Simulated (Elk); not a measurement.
# SmO (Fm-3m): Fourier components of the computed spin density

```xyz
2
Lattice="0.0000 2.5160 2.5160 2.5160 0.0000 2.5160 2.5160 2.5160 0.0000" Properties=species:S:1:pos:R:3 pbc="T T T"
Sm    0.0000    0.0000    0.0000
O     2.5160    2.5160    2.5160
```

The geometry is a structure as deposited in COD, held fixed and not relaxed.

Functional, mesh and filling: PBE, 12×12×12 k mesh, Fermi–Dirac smearing of 0.08 eV. Elk is version 11.2.3 with local patches, all-electron APW+lo. Site moments are integrated in spheres about the atoms. Seed fields start moments on Sm1↑.

Site moments (μB): Sm1 5.71, O2 -0.11. Cell moment 5.90 μB.

F_M is the Fourier component of the spin density over the cell (no orbital part, no thermal factor), F_c that of the electron density; indices refer to the reciprocal vectors of the cell shown.

| h k l | equivalent reflections | sin θ/λ (1/Å) | size of F_M (μB/cell) | size of F_c (e/cell) |
| --- | --- | --- | --- | --- |
| 0 0 0 | 1 | 0.000 | 5.900 | 70.00 |
| 1 0 0 | 8 | 0.172 | 4.538 | 46.13 |
| 1 0 1 | 6 | 0.199 | 3.935 | 56.62 |
| -1 0 1 | 12 | 0.281 | 3.052 | 49.59 |
| 2 1 2 | 24 | 0.330 | 2.617 | 38.53 |
| 0 2 0 | 8 | 0.344 | 2.393 | 44.94 |
| 2 0 2 | 6 | 0.397 | 1.893 | 41.55 |
| -1 -3 -1 | 24 | 0.433 | 1.663 | 34.11 |
| 1 2 3 | 24 | 0.444 | 1.525 | 38.97 |
| 3 3 2 | 24 | 0.487 | 1.249 | 36.89 |
| -3 0 -2 | 24 | 0.516 | 1.110 | 31.03 |
| -3 0 0 | 8 | 0.516 | 1.117 | 31.06 |
| 0 -2 2 | 12 | 0.562 | 0.817 | 33.61 |
| -1 2 -2 | 48 | 0.588 | 0.734 | 28.63 |
| 0 -3 -3 | 6 | 0.596 | 0.717 | 32.32 |
| -1 -4 -1 | 24 | 0.596 | 0.694 | 32.32 |
| -3 -4 -1 | 24 | 0.628 | 0.576 | 31.14 |
| -3 1 1 | 24 | 0.652 | 0.515 | 26.71 |
| 2 -2 -2 | 24 | 0.659 | 0.473 | 30.08 |
| -4 -4 -4 | 8 | 0.688 | 0.412 | 29.16 |
| 5 3 3 | 24 | 0.710 | 0.309 | 25.03 |
| 4 0 3 | 24 | 0.710 | 0.353 | 25.06 |
| 2 -1 -3 | 24 | 0.717 | 0.287 | 28.23 |
| -5 -4 -3 | 48 | 0.744 | 0.247 | 27.45 |
| 4 5 4 | 24 | 0.763 | 0.231 | 23.67 |
| -3 2 -2 | 48 | 0.763 | 0.210 | 23.65 |
| 0 -4 -4 | 6 | 0.795 | 0.181 | 26.05 |
| -5 -3 -5 | 24 | 0.813 | 0.132 | 22.46 |
| -4 -3 1 | 24 | 0.819 | 0.128 | 25.41 |
| -5 -1 0 | 24 | 0.819 | 0.143 | 25.43 |
| 0 3 -3 | 12 | 0.843 | 0.043 | 24.78 |
| 0 -3 -5 | 24 | 0.843 | 0.090 | 24.83 |
| -4 -1 2 | 48 | 0.861 | 0.034 | 21.39 |
| 0 0 5 | 8 | 0.861 | 0.106 | 21.46 |
| -4 -4 -6 | 24 | 0.866 | 0.042 | 24.27 |
| -2 4 2 | 24 | 0.889 | 0.013 | 23.76 |

One atom carries nearly all of the moment. What form factor |F_M|/|F_M(000)| does (1 0 0) give?

0.77 at sin θ/λ = 0.172 1/Å.

Elk makes no search for lower states. Without U a semilocal functional puts the f levels too near the Fermi level, which can change moments and the order of magnetic states; site and cell moments are spin moments. Spin–orbit coupling is left out although heavy atoms are present. With open f shells a run can end in a state that isn't the lowest. The state reached may lie above the lowest one, so it isn't offered as the ground state. These are results for the start and cell typed. The real compound can order otherwise, in a larger cell, or not at all, since semilocal functionals at zero temperature often overstate magnetism.

Run time: the Elk run behind this (2 atoms in its input) took 55 s (wall time) on 2 threads of Arm Neoverse V1. Command: `OMP_NUM_THREADS=2 elk`. The host was shared with other jobs.
